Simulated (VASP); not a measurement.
# GaAs in VASP: one cell, several levels of theory

GaAs built on the zincblende prototype is computed at one geometry. Runs: HSE06, PBE0.

Program: VASP 6.6.1. PAW datasets, plane waves. Spin-unpolarised throughout; all numbers are computed.

**Measured values to compare with.**

From “Evidence of valence band perturbations in GaAsN/GaAs(001): A combined variable-angle spectroscopic ellipsometry and modulated photoreflectance investigation”, 2008, arxiv:0805.2212, for a bulk crystal of GaAs at 300 K: band gap 1.412 ± 0.01 eV (direct).

How close the calculation comes is told below.

## Step 1: Starting point

The cell comes from an earlier relaxation with r2SCAN in another program.

It is cubic, F-43m (No. 216); a = 5.666 Å in the conventional setting, 22.74 Å³ an atom. Ga has 4 As at 2.45 Å; As has 4 Ga at 2.45 Å.

The structure in full:

```xyz
2
Lattice="0.0000 2.8331 2.8331 2.8331 0.0000 2.8331 2.8331 2.8331 0.0000" Properties=species:S:1:pos:R:3 pbc="T T T"
Ga    0.0000    0.0000    0.0000
As    1.4165    1.4165    1.4165
```

## Step 2: Single point with HSE06

A PBE run in the same folder leaves the orbitals that the hybrid reads.

INCAR (PBE start) reads:

```
ENCUT = 520.000000
SIGMA = 0.010000
EDIFF = 1.00e-05
GGA = PE
PREC = Accurate
ISMEAR = 0
NBANDS = 16
NELM = 120
LASPH = .TRUE.
LCHARG = .FALSE.
LWAVE = .TRUE.
LREAL = .FALSE.
```

INCAR reads:

```
AEXX = 0.250000
ENCUT = 520.000000
HFSCREEN = 0.207900
SIGMA = 0.010000
EDIFF = 1.00e-07
ALGO = Normal
GGA = PE
PREC = Accurate
PRECFOCK = Fast
IBRION = -1
ISIF = 2
ISMEAR = 0
ISTART = 1
NBANDS = 16
NELM = 120
NSW = 0
LASPH = .TRUE.
LCHARG = .FALSE.
LHFCALC = .TRUE.
LWAVE = .FALSE.
LREAL = .FALSE.
```

KPOINTS reads:

```
KPOINTS created by Atomic Simulation Environment
0
Gamma
6 6 6
0 0 0
```

KPOINTS_OPT reads:

```
special points
6
Reciprocal
0.0000000000 0.0000000000 0.0000000000 1
0.5000000000 0.0000000000 0.5000000000 1
0.5000000000 0.2500000000 0.7500000000 1
0.3750000000 0.3750000000 0.7500000000 1
0.5000000000 0.5000000000 0.5000000000 1
0.6250000000 0.2500000000 0.6250000000 1
```

POSCAR reads:

```
Ga As
 1.0000000000000000
    -0.0000000000000000    2.8330850953310862    2.8330850953310862
     2.8330850953310862    0.0000000000000000    2.8330850953310862
     2.8330850953310862    2.8330850953310862    0.0000000000000000
 Ga  As
   1   1
Cartesian
  0.0000000000000000  0.0000000000000000 -0.0000000000000000
  1.4165425476655431  1.4165425476655431  1.4165425476655431
```

The run uses the recommended PBE PAW datasets (18 valence electrons a neutral cell).

Run with:

```bash
mpirun -np 1 vasp_std
```

The files below are those of the last stage.

Printed to the terminal (iteration lines stand in OSZICAR):

```text
POSCAR found type information on POSCAR GaAs
 POSCAR found :  2 types and       2 ions
 LDA part: xc-table for (Slater+PW92), standard interpolation
 found WAVECAR, reading the header
 POSCAR, INCAR and KPOINTS ok, starting setup
 FFT: planning ... GRIDC
 FFT: planning ... GRID_SOFT
 FFT: planning ... GRID
 reading WAVECAR
 the WAVECAR file was read successfully
 initial charge from wavefunction
 entering main loop
 Start KPOINTS_OPT (optional k-point list driver)
k-point batch [1-6\6]
```

OSZICAR:

```text
N       E                     dE             d eps       ncg     rms          rms(c)
DAV:   1    -0.985352514815E+01   -0.98535E+01   -0.67059E-01   776   0.152E+01    0.214E+00
DAV:   2    -0.985052316758E+01    0.30020E-02   -0.48774E-02   744   0.334E+00    0.149E+00
DAV:   3    -0.984843520410E+01    0.20880E-02   -0.51237E-03   720   0.116E+00    0.879E-01
DAV:   4    -0.984790772624E+01    0.52748E-03   -0.72441E-04   712   0.281E-01    0.496E-01
DAV:   5    -0.984775801431E+01    0.14971E-03   -0.12263E-04   616   0.876E-02    0.285E-01
DAV:   6    -0.984771611310E+01    0.41901E-04   -0.26076E-05   688   0.421E-02    0.161E-01
DAV:   7    -0.984770189601E+01    0.14217E-04   -0.53975E-06   624   0.203E-02    0.902E-02
DAV:   8    -0.984769728434E+01    0.46117E-05   -0.16980E-06   648   0.990E-03    0.498E-02
DAV:   9    -0.984769598671E+01    0.12976E-05   -0.62736E-07   656   0.511E-03    0.272E-02
DAV:  10    -0.984769565649E+01    0.33023E-06   -0.21361E-07   632   0.289E-03    0.147E-02
DAV:  11    -0.984769557771E+01    0.78777E-07   -0.68337E-08   408   0.174E-03
   1 F= -.98476956E+01 E0= -.98476956E+01  d E =-.202224E-58
       N       E                     dE             ncg
DAV:   1     0.196952783916E+03   -0.35612E+04      200
DAV:   2    -0.378893541279E+03   -0.57585E+03      216
DAV:   3    -0.422294594628E+03   -0.43401E+02      232
DAV:   4    -0.423313269192E+03   -0.10187E+01      264
DAV:   5    -0.423326479205E+03   -0.13210E-01      256
DAV:   6    -0.423326819238E+03   -0.34003E-03      312
DAV:   7    -0.423326824245E+03   -0.50075E-05      256
DAV:   8    -0.423326824342E+03   -0.96241E-07      232
```

The lines after F= are the extra pass for the points of KPOINTS_OPT, at fixed density; their E is not a total energy.

OUTCAR, selected sections:

```text
k-points           NKPTS =     16   k-points in BZ     NKDIM =    216   number of bands    NBANDS=     16

   NELECT =      18.0000    total number of electrons

   dimension x,y,z NGX =    30 NGY =   30 NGZ =   30
   dimension x,y,z NGXF=    60 NGYF=   60 NGZF=   60

  energy-cutoff  :      520.00
  volume of cell :       45.48
      direct lattice vectors                 reciprocal lattice vectors
     0.000000000  2.833085095  2.833085095    -0.176486051  0.176486051  0.176486051
     2.833085095  0.000000000  2.833085095     0.176486051 -0.176486051  0.176486051
     2.833085095  2.833085095  0.000000000     0.176486051  0.176486051 -0.176486051

 k-points in reciprocal lattice and weights: KPOINTS created by Atomic Simulation Env
   0.00000000  0.00000000  0.00000000       0.005
   0.16666667  0.00000000  0.00000000       0.037
   0.33333333  0.00000000  0.00000000       0.037
   0.50000000  0.00000000  0.00000000       0.019
   0.16666667  0.16666667  0.00000000       0.028
   0.33333333  0.16666667  0.00000000       0.111
   0.50000000  0.16666667  0.00000000       0.111
  -0.33333333  0.16666667  0.00000000       0.111
[... 8 more k-points ...]

 E-fermi :   3.5595

 k-point     1 :       0.0000    0.0000    0.0000
  band No.  band energies     occupation
      1     -13.9142      2.00000
      2     -13.9142      2.00000
      3     -13.9142      2.00000
      4     -13.8349      2.00000
      5     -13.8349      2.00000
      6     -10.4640      2.00000
      7       3.4474      2.00000
      8       3.4474      2.00000
      9       3.4474      2.00000
     10       4.8074      0.00000
     11       7.9859      0.00000
     12       7.9859      0.00000
     13       7.9859      0.00000
     14      11.9981      0.00000
     15      14.5211      0.00000
     16      14.5211      0.00000

 k-point     2 :       0.1667    0.0000    0.0000
  band No.  band energies     occupation
      1     -13.9277      2.00000
      2     -13.9089      2.00000
      3     -13.9089      2.00000
      4     -13.8351      2.00000
      5     -13.8351      2.00000
      6     -10.1228      2.00000
      7       0.6657      2.00000
      8       3.0510      2.00000
      9       3.0510      2.00000
     10       5.8729      0.00000
     11       8.5628      0.00000
     12       8.5628      0.00000
     13       8.9668      0.00000
     14      13.3885      0.00000
     15      13.3885      0.00000
     16      13.3956      0.00000

 k-point     3 :       0.3333    0.0000    0.0000
  band No.  band energies     occupation
      1     -13.9534      2.00000
      2     -13.8999      2.00000
      3     -13.8999      2.00000
      4     -13.8340      2.00000
      5     -13.8340      2.00000
      6      -9.2325      2.00000
      7      -2.3146      2.00000
      8       2.4640      2.00000
      9       2.4640      2.00000
     10       5.4246      0.00000
     11       8.9856      0.00000
     12       8.9856      0.00000
     13      11.6824      0.00000
     14      13.1598      0.00000
     15      14.0765      0.00000
     16      14.0765      0.00000

 k-point     4 :       0.5000    0.0000    0.0000
  band No.  band energies     occupation
      1     -13.9658      2.00000
      2     -13.8963      2.00000
      3     -13.8963      2.00000
      4     -13.8325      2.00000
      5     -13.8325      2.00000
      6      -8.5658      2.00000
      7      -3.7163      2.00000
      8       2.2290      2.00000
      9       2.2290      2.00000
     10       5.1912      0.00000
     11       8.9041      0.00000
     12       8.9041      0.00000
     13      12.0901      0.00000
     14      14.9753      0.00000
     15      16.4482      0.00000
     16      16.4482      0.00000

 k-point     5 :       0.1667    0.1667    0.0000
  band No.  band energies     occupation
      1     -13.9372      2.00000
      2     -13.9037      2.00000
      3     -13.9037      2.00000
      4     -13.8393      2.00000
      5     -13.8322      2.00000
      6     -10.0078      2.00000
      7       0.7023      2.00000
      8       2.3847      2.00000
      9       2.3847      2.00000
     10       6.7307      0.00000
     11       7.3525      0.00000
     12       9.6147      0.00000
     13       9.6147      0.00000
     14      11.7507      0.00000
     15      14.1571      0.00000
     16      14.9932      0.00000

[... the tables of k-points 6 to 16 left out ...]

  Total        0.1374562      0.1374562      0.1374562     -0.0000000      0.0000000      0.0000000
  in kB        4.8424602      4.8424602      4.8424602     -0.0000000      0.0000000      0.0000000
  external PRESSURE =       4.8424602 kB  Pullay stress =       0.0000000 kB

 POSITION                                       TOTAL-FORCE (eV/Angst)
 -----------------------------------------------------------------------------------
      0.00000      0.00000      0.00000        -0.000000     -0.000000     -0.000000
      1.41654      1.41654      1.41654         0.000000      0.000000      0.000000
 -----------------------------------------------------------------------------------
    total drift:                               -0.000021     -0.000025     -0.000016

  FREE ENERGIE OF THE ION-ELECTRON SYSTEM (eV)
  ---------------------------------------------------
  free  energy   TOTEN  =        -9.8476955777 eV

  energy  without entropy=       -9.8476955777  energy(sigma->0) =       -9.84769558
```

Run time: 57 min. Hardware: 1 MPI rank of Intel Xeon Platinum 8488C, shared host; peak memory 0.32 GiB. That is the last stage alone.

The levels at the points of KPOINTS_OPT are read from vasprun.xml.

Levels at the named points, in eV from the top of band v (v: the last filled band by count, c: the next):

| point | v−1 | v | c | c+1 |
| --- | --- | --- | --- | --- |
| Γ | 0.00 | 0.00 | 1.36 | 4.54 |
| X | -2.88 | -2.88 | 2.08 | 2.34 |
| W | -3.80 | -3.56 | 5.45 | 5.59 |
| K | -4.14 | -2.42 | 2.64 | 5.49 |
| L | -1.22 | -1.22 | 1.74 | 5.46 |
| U | -4.14 | -2.42 | 2.64 | 5.49 |

The HSE06 gap is 1.36 eV, direct at Γ. Pressure: 0.48 GPa; the forces vanish within 0.01 eV/Å.

## Step 3: PBE0

A PBE run in the same folder leaves the orbitals that the hybrid reads.

INCAR (PBE start) is that of step 2.

Changes to INCAR since step 2:

```diff
@@ -2,3 +2,2 @@
 ENCUT = 520.000000
-HFSCREEN = 0.207900
 SIGMA = 0.010000
@@ -21 +20,2 @@
 LREAL = .FALSE.
+HFRCUT = -1
```

KPOINTS is that of step 2.

KPOINTS_OPT is that of step 2.

POSCAR is that of step 2.

Run with:

```bash
mpirun -np 1 vasp_std
```

The files below are those of the last stage.

Printed to the terminal (iteration lines stand in OSZICAR):

```text
POSCAR found type information on POSCAR GaAs
 POSCAR found :  2 types and       2 ions
 LDA part: xc-table for (Slater+PW92), standard interpolation
 found WAVECAR, reading the header
 POSCAR, INCAR and KPOINTS ok, starting setup
 FFT: planning ... GRIDC
 FFT: planning ... GRID_SOFT
 FFT: planning ... GRID
 HFRCUT set to (new)   13.2859107845693
 reading WAVECAR
 the WAVECAR file was read successfully
 initial charge from wavefunction
 entering main loop
 Start KPOINTS_OPT (optional k-point list driver)
k-point batch [1-6\6]
```

OSZICAR:

```text
N       E                     dE             d eps       ncg     rms          rms(c)
DAV:   1    -0.107157409615E+02   -0.10716E+02   -0.63349E-01   784   0.147E+01    0.207E+00
DAV:   2    -0.107174561355E+02   -0.17152E-02   -0.46790E-02   728   0.310E+00    0.146E+00
DAV:   3    -0.107155932153E+02    0.18629E-02   -0.51709E-03   744   0.115E+00    0.874E-01
DAV:   4    -0.107150315264E+02    0.56169E-03   -0.70142E-04   704   0.288E-01    0.495E-01
DAV:   5    -0.107148659689E+02    0.16556E-03   -0.14126E-04   616   0.929E-02    0.285E-01
DAV:   6    -0.107148229402E+02    0.43029E-04   -0.35771E-05   696   0.453E-02    0.161E-01
DAV:   7    -0.107148083599E+02    0.14580E-04   -0.68321E-06   624   0.222E-02    0.906E-02
DAV:   8    -0.107148030301E+02    0.53298E-05   -0.18146E-06   624   0.109E-02    0.500E-02
DAV:   9    -0.107148013283E+02    0.17018E-05   -0.71866E-07   640   0.539E-03    0.272E-02
DAV:  10    -0.107148008692E+02    0.45911E-06   -0.24871E-07   624   0.292E-03    0.146E-02
DAV:  11    -0.107148007826E+02    0.86568E-07   -0.76591E-08   440   0.173E-03
   1 F= -.10714801E+02 E0= -.10714801E+02  d E =-.143811E-25
       N       E                     dE             ncg
DAV:   1     0.170198272214E+03   -0.35880E+04      200
DAV:   2    -0.421641461863E+03   -0.59184E+03      216
DAV:   3    -0.465955863606E+03   -0.44314E+02      232
DAV:   4    -0.466975981524E+03   -0.10201E+01      264
DAV:   5    -0.466989692370E+03   -0.13711E-01      256
DAV:   6    -0.466990043334E+03   -0.35096E-03      312
DAV:   7    -0.466990048768E+03   -0.54345E-05      264
DAV:   8    -0.466990048970E+03   -0.20220E-06      240
DAV:   9    -0.466990048977E+03   -0.69185E-08      224
```

Parts of OUTCAR:

```text
k-points           NKPTS =     16   k-points in BZ     NKDIM =    216   number of bands    NBANDS=     16

   NELECT =      18.0000    total number of electrons

   dimension x,y,z NGX =    30 NGY =   30 NGZ =   30
   dimension x,y,z NGXF=    60 NGYF=   60 NGZF=   60

  energy-cutoff  :      520.00
  volume of cell :       45.48
      direct lattice vectors                 reciprocal lattice vectors
     0.000000000  2.833085095  2.833085095    -0.176486051  0.176486051  0.176486051
     2.833085095  0.000000000  2.833085095     0.176486051 -0.176486051  0.176486051
     2.833085095  2.833085095  0.000000000     0.176486051  0.176486051 -0.176486051

 k-points in reciprocal lattice and weights: KPOINTS created by Atomic Simulation Env
   0.00000000  0.00000000  0.00000000       0.005
   0.16666667  0.00000000  0.00000000       0.037
   0.33333333  0.00000000  0.00000000       0.037
   0.50000000  0.00000000  0.00000000       0.019
   0.16666667  0.16666667  0.00000000       0.028
   0.33333333  0.16666667  0.00000000       0.111
   0.50000000  0.16666667  0.00000000       0.111
  -0.33333333  0.16666667  0.00000000       0.111
[... 8 more k-points ...]

 E-fermi :   3.1958

 k-point     1 :       0.0000    0.0000    0.0000
  band No.  band energies     occupation
      1     -14.3238      2.00000
      2     -14.3238      2.00000
      3     -14.3238      2.00000
      4     -14.2444      2.00000
      5     -14.2444      2.00000
      6     -10.9017      2.00000
      7       3.1251      2.00000
      8       3.1251      2.00000
      9       3.1251      2.00000
     10       5.0858      0.00000
     11       8.3347      0.00000
     12       8.3347      0.00000
     13       8.3347      0.00000
     14      12.3433      0.00000
     15      14.9129      0.00000
     16      14.9129      0.00000

 k-point     2 :       0.1667    0.0000    0.0000
  band No.  band energies     occupation
      1     -14.3375      2.00000
      2     -14.3186      2.00000
      3     -14.3186      2.00000
      4     -14.2447      2.00000
      5     -14.2447      2.00000
      6     -10.5581      2.00000
      7       0.2940      2.00000
      8       2.7194      2.00000
      9       2.7194      2.00000
     10       6.1801      0.00000
     11       8.9182      0.00000
     12       8.9182      0.00000
     13       9.3199      0.00000
     14      13.7499      0.00000
     15      13.7692      0.00000
     16      13.7692      0.00000

 k-point     3 :       0.3333    0.0000    0.0000
  band No.  band energies     occupation
      1     -14.3634      2.00000
      2     -14.3095      2.00000
      3     -14.3095      2.00000
      4     -14.2436      2.00000
      5     -14.2436      2.00000
      6      -9.6692      2.00000
      7      -2.7425      2.00000
      8       2.1210      2.00000
      9       2.1210      2.00000
     10       5.7326      0.00000
     11       9.3506      0.00000
     12       9.3506      0.00000
     13      12.0588      0.00000
     14      13.5166      0.00000
     15      14.4654      0.00000
     16      14.4654      0.00000

 k-point     4 :       0.5000    0.0000    0.0000
  band No.  band energies     occupation
      1     -14.3761      2.00000
      2     -14.3060      2.00000
      3     -14.3060      2.00000
      4     -14.2421      2.00000
      5     -14.2421      2.00000
      6      -8.9933      2.00000
      7      -4.1523      2.00000
      8       1.8780      2.00000
      9       1.8780      2.00000
     10       5.4977      0.00000
     11       9.2665      0.00000
     12       9.2665      0.00000
     13      12.4434      0.00000
     14      15.3479      0.00000
     15      16.8419      0.00000
     16      16.8419      0.00000

 k-point     5 :       0.1667    0.1667    0.0000
  band No.  band energies     occupation
      1     -14.3472      2.00000
      2     -14.3134      2.00000
      3     -14.3134      2.00000
      4     -14.2488      2.00000
      5     -14.2418      2.00000
      6     -10.4424      2.00000
      7       0.3339      2.00000
      8       2.0397      2.00000
      9       2.0397      2.00000
     10       7.0620      0.00000
     11       7.6792      0.00000
     12       9.9815      0.00000
     13       9.9815      0.00000
     14      12.1170      0.00000
     15      14.5121      0.00000
     16      15.3879      0.00000

[... the tables of k-points 6 to 16 left out ...]

  Total        0.0735272      0.0735272      0.0735272     -0.0000000      0.0000000     -0.0000000
  in kB        2.5902986      2.5902986      2.5902986     -0.0000000      0.0000000     -0.0000000
  external PRESSURE =       2.5902986 kB  Pullay stress =       0.0000000 kB

 POSITION                                       TOTAL-FORCE (eV/Angst)
 -----------------------------------------------------------------------------------
      0.00000      0.00000      0.00000        -0.000000     -0.000000     -0.000000
      1.41654      1.41654      1.41654         0.000000      0.000000      0.000000
 -----------------------------------------------------------------------------------
    total drift:                               -0.000023     -0.000023     -0.000017

  FREE ENERGIE OF THE ION-ELECTRON SYSTEM (eV)
  ---------------------------------------------------
  free  energy   TOTEN  =       -10.7148007826 eV

  energy  without entropy=      -10.7148007826  energy(sigma->0) =      -10.71480078
```

It took 47 min on 1 MPI rank of Intel Xeon Platinum 8488C, shared host; peak memory 0.23 GiB. That is the last stage alone.

The levels at the points of KPOINTS_OPT are read from vasprun.xml.

Near the gap, in eV above the top of the last filled band v; c is the band after it:

| point | v−1 | v | c | c+1 |
| --- | --- | --- | --- | --- |
| Γ | 0.00 | 0.00 | 1.96 | 5.21 |
| X | -2.93 | -2.93 | 2.73 | 2.99 |
| W | -3.88 | -3.64 | 6.13 | 6.30 |
| K | -4.23 | -2.47 | 3.30 | 6.18 |
| L | -1.25 | -1.25 | 2.37 | 6.14 |
| U | -4.23 | -2.47 | 3.30 | 6.18 |

The PBE0 gap is 1.96 eV, direct at Γ. Pressure: 0.26 GPa; the forces vanish within 0.01 eV/Å.

## Step 4: What came out

```
level  gap (eV)  pressure (GPa)
HSE06      1.36            0.48
 PBE0      1.96            0.26
```

The gap runs from 1.36 eV (HSE06) to 1.96 eV (PBE0). A measured gap is 1.412 eV (direct; 300 K; “Evidence of valence band perturbations in GaAsN/GaAs(001): A combined variable-angle spectroscopic ellipsometry and modulated photoreflectance investigation”, 2008, arxiv:0805.2212). The misses are: HSE06 -0.05, PBE0 +0.55 eV; HSE06 comes nearest. 3 values of this kind are on record (1.412 to 1.51 eV); this one was drawn at random. The calculation is for fixed nuclei; the measurement holds lattice motion too.
